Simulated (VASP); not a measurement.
# CsI: density of states

CsI, Pm-3m (no. 221), 2 atoms in the cell. SCAN; PAW potentials Cs_sv, I (PBE set).

What the run is for: density of states.

## Input

INCAR:
```
SYSTEM = CsI
ALGO = Normal
EDIFF = 1E-6
EFERMI = MIDGAP
ENCUT = 440
GGA_COMPAT = .False.
ISMEAR = -5
KPAR = 2
LASPH = .True.
LCHARG = .False.
LMIXTAU = .True.
LORBIT = 11
LREAL = .False.
LWAVE = .False.
METAGGA = SCAN
NBANDS = 24
NEDOS = 4001
NELM = 120
PREC = Accurate
```

KPOINTS:
```
Automatic mesh
0
Gamma
  18 18 18
  0 0 0
```

POSCAR:
```
CsI
1.0
    4.5667000000      0.0000000000      0.0000000000
    0.0000000000      4.5667000000      0.0000000000
    0.0000000000      0.0000000000      4.5667000000
Cs I
1 1
Direct
    0.0000000000      0.0000000000      0.0000000000
    0.5000000000      0.5000000000      0.5000000000
```

Commands:
```
cat potpaw_PBE.64/Cs_sv/POTCAR potpaw_PBE.64/I/POTCAR > POTCAR
mpirun -np 2 vasp_std > vasp.out
```

## Result

- Gap on the mesh (eV): 4.548
- Fermi level (eV): 2.775

Limits: Spin-orbit coupling is off, though it shifts bands of the heavy elements by a tenth of an eV or more.

VASP 6.6.1 took 211 s on 2 cores (Intel Xeon 6975P-C (Granite Rapids)), a shared host.
